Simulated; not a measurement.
TaTiAlO6: field gradients at two levels of theory

Cell: a computed structure from the Materials Project (it need not be an observed phase), taken as it stands.

Space group P4_2nm (No. 102); a = 4.6268, c = 8.9343 Å.

| site | Wyckoff | site symmetry | x | y | z |
| --- | --- | --- | --- | --- | --- |
| Ti | 2a | 2.mm | 0.5000 | 0.5000 | 0.4981 |
| Ta | 2a | 2.mm | 0.5000 | 0.5000 | 0.8333 |
| Al | 2a | 2.mm | 0.5000 | 0.5000 | 0.1673 |
| O7 | 4c | ..m | 0.2006 | 0.7994 | 0.1661 |
| O8 | 4c | ..m | 0.1951 | 0.8049 | 0.5047 |
| O9 | 4c | ..m | 0.1915 | 0.8085 | 0.8298 |

One atom of each set is listed.

First run. All values are calculated (DFT, PBE, plane waves and PAW, scalar-relativistic, 420 eV cutoff, Γ-centred 5×5×3 k-points, Fermi–Dirac smearing 0.02 eV), not measured.

| site | V_zz (10²¹ V/m²) | η |
| --- | --- | --- |
| Ti | -1.86 | 0.74 |
| Ta | -15.96 | 0.42 |
| Al | 0.74 | 0.46 |
| O7 | 3.69 | 0.91 |
| O8 | -3.03 | 0.96 |
| O9 | -3.04 | 0.47 |

Second run. The same atoms and settings, except that the functional is r2SCAN and the cutoff is 500 eV.

(1) Given the first result, estimate the second.

## Answers

(1) 

```tsv
site	V_zz	η	change of V_zz
Ti	-1.88	0.64	-0.02
Ta	-16.68	0.37	-0.72
Al	0.71	0.54	-0.03
O7	-3.69	0.97	–
O8	-3.19	0.87	-0.16
O9	-3.20	0.40	-0.16
```

The largest change of V_zz along a kept axis is on Ta, from -15.96 to -16.68. In per cent, |V_zz| changes by +1 on Ti, +5 on Ta, -4 on Al, +5 on O (all sites that start above 0.5, bar those whose gradient vanishes or changes sign or whose main axis turns by over 40°). On O7 the largest principal value lies along another axis in the second run, so the two V_zz can't be compared directly.

Without spin–orbit coupling the gradients at and beside Ta can be off by some per cent, at some sites by more.
For the first run: With these PAW files V_zz is typically within 2 to 3 % of all-electron values, but misses above 10 % occur on Ta.
For the second run: At this cell the r2SCAN pressure is -7 GPa, so with r2SCAN the cell would shrink if it were relaxed. The entry's cell may itself be off. The largest force is 0.3 eV/Å, so the atoms aren't at the calculated equilibrium and relaxing them would move these values. With these PAW files V_zz is typically within 2 to 3 % of all-electron values, but misses above 10 % occur on Al, Ta.

Time and hardware: of two timed runs behind this (inputs of 18 atoms), the shorter took 33 s of wall time and the longer 63 s, on one thread of Arm Neoverse V1. Launch command: `dft run input.yaml --threads 1 --pin off --max-ram 2560MiB --backend cpu --events-out ev --progress --plain --runs-dir out`. The hosts were shared, and the program was a development build.
